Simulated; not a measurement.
ScAl: a faulty run and its cure

The input below was meant for crystalline ScAl, with PBE, plane waves and PAW.

```yaml
crystal:
  lattice:
    - [3.37034897, 0.0, 0.0]
    - [0.0, 3.37034897, 0.0]
    - [0.0, 0.0, 3.37034897]
  atoms:
    - { symbol: Sc, position: [0.5, 0.5, 0.5] }
    - { symbol: Al, position: [0.0, 0.0, 0.0] }
basis:
  ecutwfc: 420
kpoints:
  mp_grid: { grid: [12, 12, 12] }
hamiltonian:
  xc: pbe
  hubbard: { sites: [{ species: Fe, l: d, u_eff: 4.0 }] }
scf:
  occupations: { method: gaussian, width: 0.1 }
output:
  forces: true
  stress: true
  eigenvalues: true
```

Command:

```bash
dft run input.yaml --threads 1 --pin off --max-ram 2560MiB --backend cpu --events-out ev --progress --plain --runs-dir out
```

From the log:

```text
Error: inconsistent input (hamiltonian.hubbard.sites[].species, crystal.atoms): hamiltonian.hubbard: Fe is not a species of this cell
```

Task: What is the cause?
A. A relaxation cut at too few steps
B. A key that the program doesn't know
C. A Hubbard U on a species that isn't in the cell
D. An SCF threshold too tight for the iterations allowed
E. Lattice vectors converted from bohr twice

Result: C. The entry names no atom of the cell. The cure is the entry removed.

The change to the input:

```diff
 hamiltonian:
-  hubbard: { sites: [{ species: Fe, l: d, u_eff: 4.0 }] }
```

With the mended input the run converges and gives a pressure of 0.59 GPa, no gap.

The mended run took 2.8 s on 1 thread of Arm Neoverse V1, on a shared host, peak memory 0.32 GiB.